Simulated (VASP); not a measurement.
# Al12H35I (a cell with a defect) in VASP: notebook, part 2 of 3

VASP 6.6.1. Earlier steps stand in the parts before.

## Step 3: Electric field gradients, PBE (Al vacancy, charge -3, host positions)

INCAR reads:

```
PREC     = Accurate       # precision mode
ENCUT    = 520            # plane-wave cutoff, eV
EDIFF    = 1E-8           # SCF threshold, eV
ISMEAR   = -1             # smearing method
SIGMA    = 0.01           # smearing width, eV
LREAL    = Auto         
LASPH    = T              # aspherical terms in the spheres
NELM     = 80             # most SCF steps
ALGO     = Fast           # electronic algorithm
ISIF     = 2              # what is computed and relaxed
LWAVE    = F              # write WAVECAR
LCHARG   = F              # write CHGCAR
GGA      = PE             # functional
LEFG     = T            
NELECT   = 72.0         
NBANDS   = 64             # bands
```

KPOINTS reads:

```
regular mesh
0
Gamma
  3 3 3
```

POSCAR reads:

```
Al11H36
1.0
    0.0000000000      7.3555300000      5.7750900000
    5.3806200000      0.0000000000      5.7750900000
    5.3806200000      7.3555300000      0.0000000000
Al H
11 36
Direct
    0.2500000000      0.2500000000      0.7500000000
    0.7500000000      0.7500000000      0.2500000000
    0.0000000000      0.0000000000      0.5000000000
    0.5000000000      0.5000000000      0.0000000000
    0.1487200000      0.8512800000      0.9361400000
    0.3512800000      0.6487200000      0.5638600000
    0.8512800000      0.1487200000      0.0638600000
    0.3138600000      0.1861400000      0.1012800000
    0.8138600000      0.6861400000      0.6012800000
    0.1861400000      0.3138600000      0.3987200000
    0.6861400000      0.8138600000      0.8987200000
    0.5000000000      0.0000000000      0.0000000000
    0.0000000000      0.5000000000      0.5000000000
    0.7500000000      0.2500000000      0.2500000000
    0.2500000000      0.7500000000      0.7500000000
    0.8121500000      0.4966500000      0.2655500000
    0.3121500000      0.9966500000      0.7655500000
    0.4966500000      0.8121500000      0.4256500000
    0.9966500000      0.3121500000      0.9256500000
    0.1756500000      0.0155500000      0.2466500000
    0.6756500000      0.5155500000      0.7466500000
    0.0155500000      0.1756500000      0.5621500000
    0.5155500000      0.6756500000      0.0621500000
    0.6878500000      0.0033500000      0.2344500000
    0.1878500000      0.5033500000      0.7344500000
    0.0033500000      0.6878500000      0.0743500000
    0.5033500000      0.1878500000      0.5743500000
    0.3243500000      0.4844500000      0.2533500000
    0.8243500000      0.9844500000      0.7533500000
    0.4844500000      0.3243500000      0.9378500000
    0.9844500000      0.8243500000      0.4378500000
    0.0183000000      0.9817000000      0.1119000000
    0.5183000000      0.4817000000      0.6119000000
    0.9817000000      0.0183000000      0.8881000000
    0.4817000000      0.5183000000      0.3881000000
    0.1381000000      0.3619000000      0.2317000000
    0.6381000000      0.8619000000      0.7317000000
    0.3619000000      0.1381000000      0.2683000000
    0.8619000000      0.6381000000      0.7683000000
    0.8262500000      0.1737500000      0.4512500000
    0.3262500000      0.6737500000      0.9512500000
    0.1737500000      0.8262500000      0.5487500000
    0.6737500000      0.3262500000      0.0487500000
    0.2987500000      0.2012500000      0.9237500000
    0.7987500000      0.7012500000      0.4237500000
    0.2012500000      0.2987500000      0.5762500000
    0.7012500000      0.7987500000      0.0762500000
```

Potentials or basis: VASP PAW PBE potentials, release 64 (Al, H).

On the command line:

```console
> cat potpaw_PBE.64/Al/POTCAR potpaw_PBE.64/H/POTCAR > POTCAR
> mpirun -np 1 vasp_std > vasp.out
```

OUTCAR:

```text
PREC = Accurate
   ENCUT = 520
   EDIFF = 1E-8
   ISMEAR = -1
   LREAL = Auto
   LASPH = T
   NELM = 80
   ISIF = 2
   GGA = PE
   NELECT = 72.0

 ion  position               nearest neighbor table
   1  0.250  0.250  0.750-  44 1.77  46 1.77  25 1.78  27 1.78  17 1.78  19 1.78   5 3.17   6 3.17
                             7 3.17
   2  0.750  0.750  0.250-  45 1.77  47 1.77  24 1.78  26 1.78  16 1.78  18 1.78   5 3.17   6 3.17
                             7 3.17
   3  0.000  0.000  0.500-  40 1.77  42 1.77  29 1.78  31 1.78  20 1.78  22 1.78  10 3.17  11 3.17
                             8 3.17   9 3.17
   4  0.500  0.500  0.000-  41 1.77  43 1.77  28 1.78  30 1.78  21 1.78  23 1.78  10 3.17  11 3.17
                             8 3.17   9 3.17
   5  0.149  0.851  0.936-  41 1.66  15 1.67  32 1.68  34 1.71  26 1.79  17 1.79   7 2.61   2 3.17
                             1 3.17   6 3.34
   6  0.351  0.649  0.564-  42 1.66  15 1.67  35 1.68  33 1.71  25 1.79  18 1.79   1 3.17   2 3.17
                             5 3.34
   7  0.851  0.149  0.064-  43 1.66  14 1.67  34 1.68  32 1.71  24 1.79  19 1.79   5 2.61   2 3.17
                             1 3.17
   8  0.314  0.186  0.101-  44 1.66  12 1.67  36 1.68  38 1.71  30 1.79  20 1.79  10 2.61   4 3.17
                             3 3.17  11 3.34
   9  0.814  0.686  0.601-  45 1.66  13 1.67  37 1.68  39 1.71  31 1.79  21 1.79  11 2.61   4 3.17
[... 27 lines left out ...]
  34  0.982  0.018  0.888-   7 1.68   5 1.71
  35  0.482  0.518  0.388-   6 1.68
  36  0.138  0.362  0.232-   8 1.68  10 1.71
  37  0.638  0.862  0.732-   9 1.68  11 1.71
  38  0.362  0.138  0.268-  10 1.68   8 1.71
  39  0.862  0.638  0.768-  11 1.68   9 1.71
  40  0.826  0.174  0.451-   3 1.77
  41  0.326  0.674  0.951-   5 1.66   4 1.77
  42  0.174  0.826  0.549-   6 1.66   3 1.77
  43  0.674  0.326  0.049-   7 1.66   4 1.77
  44  0.299  0.201  0.924-   8 1.66   1 1.77
  45  0.799  0.701  0.424-   9 1.66   2 1.77
  46  0.201  0.299  0.576-  10 1.66   1 1.77
  47  0.701  0.799  0.076-  11 1.66   2 1.77

  LATTYP: Found a face centered orthorhombic cell.
 ALAT       =    10.7612400000
 B/A-ratio  =     1.0733131126
 C/A-ratio  =     1.3670413447

  Lattice vectors:

 A1 = (   0.0000000000,   7.3555300000,  -5.7750900000)
 A2 = (   5.3806200000,   7.3555300000,   0.0000000000)
 A3 = (   5.3806200000,   0.0000000000,  -5.7750900000)

Analysis of symmetry for initial positions (statically):
=====================================================================
 Subroutine PRICEL returns:
 Original cell was already a primitive cell.

 Routine SETGRP: Setting up the symmetry group for a
 face centered orthorhombic supercell.

 Subroutine GETGRP returns: Found  2 space group operations
 (whereof  2 operations were pure point group operations)
 out of a pool of  8 trial point group operations.

The static configuration has the point symmetry C_1h.

Analysis of symmetry for dynamics (positions and initial velocities):
=====================================================================
 Subroutine PRICEL returns:
 Original cell was already a primitive cell.

 Routine SETGRP: Setting up the symmetry group for a
 face centered orthorhombic supercell.

 Subroutine GETGRP returns: Found  2 space group operations
[... 217 lines left out ...]
 number of electron      71.9999996 magnetization

 Free energy of the ion-electron system (eV)
  ---------------------------------------------------
  ext. energy  EPLUGINS =         0.00000000
  ---------------------------------------------------
  free energy    TOTEN  =      -151.25220144 eV

  energy without entropy =     -151.25220144  energy(sigma->0) =     -151.25220144

 E-fermi :   2.0025     XC(G=0):  -8.1530

 val. band max:        1.7436033950   @ k =   0.3333   0.0000   0.3333
 cond. band min:       3.0321418329   @ k =   0.3333   0.0000   0.3333
 fundamental gap:      1.2885384379
 Fermi energy:         2.0024904257

 k-point     1 :       0.0000    0.0000    0.0000
  band No.  band energies     occupation
      1      -8.9733      2.00000
      2      -7.7206      2.00000
      3      -7.7060      2.00000
      4      -6.6468      2.00000
      5      -6.5344      2.00000
      6      -6.1270      2.00000
[... 499 lines left out ...]
     47       5.5472      0.00000
     48       5.7478      0.00000
 [bands above 48 left out]

------------------------ aborting loop because EDIFF is reached ----------------------------------------

  FORCE on cell =-STRESS in cart. coord.  units (eV):
  Direction    XX          YY          ZZ          XY          YZ          ZX
  --------------------------------------------------------------------------------------
  -------------------------------------------------------------------------------------
  Total       11.6927927     26.5807744     12.6232785      0.5611067      0.0000000      0.0000000
  in kB       40.9820604     93.1629361     44.2433191      1.9666225      0.0000000      0.0000000
  external PRESSURE =      59.4627719 kB  Pullay stress =       0.0000000 kB

 VOLUME and BASIS-vectors are now :
 -----------------------------------------------------------------------------
  energy-cutoff  :      520.00
  volume of cell :      457.13
      direct lattice vectors                 reciprocal lattice vectors
     0.000000000  7.355530000  5.775090000    -0.092926094  0.067976067  0.086578737
     5.380620000  0.000000000  5.775090000     0.092926094 -0.067976067  0.086578737
     5.380620000  7.355530000  0.000000000     0.092926094  0.067976067 -0.086578737

 POSITION                                       TOTAL-FORCE (eV/Angst)
 -----------------------------------------------------------------------------------
      5.38062      7.35553      2.88754        -0.763986      0.348722      1.563196
      5.38062      7.35553      8.66263        -0.763986      0.348722     -1.563196
      2.69031      3.67776      0.00000         0.663485     -1.638987     -0.000000
      2.69031      3.67776      5.77509        -0.218738      0.143676     -0.000000
      9.61743      7.97972      5.77509        -0.652688     -0.364268     -0.000000
      6.52443      6.73134      5.77509        -2.177487      1.775768     -0.000000
[... 39 lines left out ...]
      4.70804      5.71892      2.88754        -0.302097      0.267501     -0.108598
      4.70804      5.71892      8.66263        -0.302097      0.267501      0.108598
 -----------------------------------------------------------------------------------
    total drift:                                0.001688      0.002830      0.000002

  FREE ENERGIE OF THE ION-ELECTRON SYSTEM (eV)
  ---------------------------------------------------
  free  energy   TOTEN  =      -151.2522014385 eV

  energy  without entropy=     -151.2522014385  energy(sigma->0) =     -151.25220144

 Electric field gradients (V/A^2)
---------------------------------------------------------------------
 ion       V_xx      V_yy      V_zz      V_xy      V_xz      V_yz
---------------------------------------------------------------------
   1     -10.588    13.799    -3.211    15.302    16.182    -7.196
   2     -10.588    13.799    -3.211    15.302   -16.182     7.196
   3       5.147   -23.734    18.587    15.175    -0.000     0.000
   4      -1.855    -1.922     3.777    -0.763    -0.000     0.000
   5     -17.514     9.618     7.896    -1.936     0.000     0.000
   6     -19.559   -15.611    35.171    -2.494     0.000     0.000
[... 39 lines left out ...]
  46      -2.413     9.992    -7.579     9.165    -0.061    -0.311
  47      -2.413     9.992    -7.579     9.165     0.060     0.310
---------------------------------------------------------------------

 Electric field gradients after diagonalization (V/A^2)
 (convention: |V_zz| > |V_xx| > |V_yy|)
----------------------------------------------------------------------
 ion       V_xx      V_yy      V_zz     asymmetry (V_yy - V_xx)/ V_zz
----------------------------------------------------------------------
   1      21.190     8.574   -29.764       0.424
   2      21.190     8.574   -29.764       0.424
   3      18.587    11.655   -30.242       0.229
   4      -2.652    -1.125     3.777       0.404
   5       9.756     7.896   -17.652       0.105
   6     -20.766   -14.405    35.171       0.181
[... 39 lines left out ...]
  46      -7.609    -7.252    14.860       0.024
  47      -7.609    -7.252    14.860       0.024
----------------------------------------------------------------------

           NMR quadrupolar parameters

 Cq : quadrupolar parameter    Cq=e*Q*V_zz/h
 eta: asymmetry parameters     (V_yy - V_xx)/ V_zz
 Q  : nuclear electric quadrupole moment in mb (millibarn)
----------------------------------------------------------------------
 ion       Cq(MHz)       eta       Q (mb)
----------------------------------------------------------------------
   1      -0.072       0.424       1.000
   2      -0.072       0.424       1.000
   3      -0.073       0.229       1.000
   4       0.009       0.404       1.000
   5      -0.043       0.105       1.000
   6       0.085       0.181       1.000
[... 39 lines left out ...]
  46       0.036       0.024       1.000
  47       0.036       0.024       1.000
----------------------------------------------------------------------
```

Wall time 16 min (1 thread of AMD EPYC 7R13 (Zen 3), shared host); peak memory 0.67 GiB.

Results:

| Quantity | Value |
| --- | --- |
| Free energy | -151.2522 eV |
| Largest force | 2.810 eV/Å |
| Band gap on the k mesh | 1.29 eV, direct |

Forces in eV/Å, atoms in the order of the input:
```
Al  -0.764  0.349  1.563
Al  -0.764  0.349 -1.563
Al   0.663 -1.639  0.000
Al  -0.219  0.144  0.000
Al  -0.653 -0.364  0.000
Al  -2.177  1.776  0.000
Al   2.008  0.958  0.000
Al  -0.698 -0.280 -0.272
Al  -0.698 -0.280  0.272
Al   0.738  0.175 -0.296
Al   0.738  0.175  0.296
H    0.002 -0.009  0.028
H    0.002 -0.009 -0.028
H   -0.666 -0.078  0.000
H    0.543 -0.084  0.000
H    1.118 -0.502  0.744
H    0.524 -0.102 -0.809
H   -0.216 -0.004  0.204
H   -0.885  0.130 -0.095
H    0.245  0.343  0.581
H    0.631  0.163  0.300
H   -0.450  0.098  0.592
H   -0.605 -0.209  0.275
H   -0.885  0.130  0.095
H   -0.216 -0.004 -0.204
H    0.524 -0.102  0.809
H    1.118 -0.502 -0.744
H   -0.605 -0.209 -0.275
H   -0.450  0.098 -0.592
H    0.631  0.163 -0.300
H    0.245  0.343 -0.581
H   -0.284  0.830  0.000
H    0.711 -0.018  0.000
H    0.091 -0.812  0.000
H    0.606 -0.942  0.000
H    0.076 -0.639  0.036
H    0.076 -0.639 -0.036
H   -0.088  0.746  0.095
H   -0.088  0.746 -0.095
H   -0.449  1.425  0.000
H   -0.039  0.956  0.000
H    0.345 -1.160  0.000
H    0.001 -1.320  0.000
H    0.431 -0.363 -0.121
H    0.431 -0.363  0.121
H   -0.302  0.268 -0.109
H   -0.302  0.268  0.109
```

Electric field gradients, principal values (V/Å²):
| atom | Vxx | Vyy | Vzz |
| --- | --- | --- | --- |
| 1 Al | 8.574 | 21.190 | -29.764 |
| 2 Al | 8.574 | 21.190 | -29.764 |
| 3 Al | 11.655 | 18.587 | -30.242 |
| 4 Al | -1.125 | -2.652 | 3.777 |
| 5 Al | 7.896 | 9.756 | -17.652 |
| 6 Al | -14.405 | -20.766 | 35.171 |
| 7 Al | 12.834 | 27.812 | -40.646 |
| 8 Al | 1.220 | 15.053 | -16.273 |
| 9 Al | 1.220 | 15.053 | -16.273 |
| 10 Al | 1.084 | 15.182 | -16.266 |
| 11 Al | 1.084 | 15.182 | -16.266 |
| 12 H | -8.640 | -8.792 | 17.432 |
| 13 H | -8.638 | -8.794 | 17.432 |
| 14 H | -3.319 | -3.446 | 6.765 |
| 15 H | -8.498 | -8.744 | 17.242 |
| 16 H | -2.039 | -2.111 | 4.150 |
| 17 H | -2.677 | -4.994 | 7.670 |
| 18 H | -2.541 | -5.607 | 8.147 |
| 19 H | -2.546 | -5.357 | 7.903 |
| 20 H | -2.470 | -5.725 | 8.194 |
| 21 H | -2.979 | -5.570 | 8.549 |
| 22 H | -2.436 | -5.734 | 8.170 |
| 23 H | -2.978 | -5.547 | 8.525 |
| 24 H | -2.546 | -5.357 | 7.903 |
| 25 H | -2.540 | -5.607 | 8.147 |
| 26 H | -2.677 | -4.993 | 7.670 |
| 27 H | -2.038 | -2.112 | 4.150 |
| 28 H | -2.979 | -5.547 | 8.526 |
| 29 H | -2.437 | -5.734 | 8.171 |
| 30 H | -2.978 | -5.570 | 8.549 |
| 31 H | -2.469 | -5.725 | 8.194 |
| 32 H | 0.666 | 6.323 | -6.989 |
| 33 H | -3.067 | -3.683 | 6.750 |
| 34 H | 0.547 | 6.735 | -7.282 |
| 35 H | -3.171 | -4.164 | 7.334 |
| 36 H | 0.154 | 7.173 | -7.327 |
| 37 H | 0.154 | 7.173 | -7.327 |
| 38 H | 0.341 | 6.980 | -7.321 |
| 39 H | 0.341 | 6.980 | -7.321 |
| 40 H | -2.031 | -2.058 | 4.089 |
| 41 H | -7.383 | -7.545 | 14.928 |
| 42 H | -7.328 | -7.369 | 14.696 |
| 43 H | -6.922 | -7.840 | 14.761 |
| 44 H | -7.151 | -7.703 | 14.853 |
| 45 H | -7.150 | -7.703 | 14.853 |
| 46 H | -7.252 | -7.609 | 14.860 |
| 47 H | -7.252 | -7.609 | 14.860 |

Caveat: the cell carries a net charge on a neutralising background, which shifts energy and pressure; the cell is charged against a uniform background, so pressure and absolute levels hang on convention.

(Continued in part 3 of 3.)
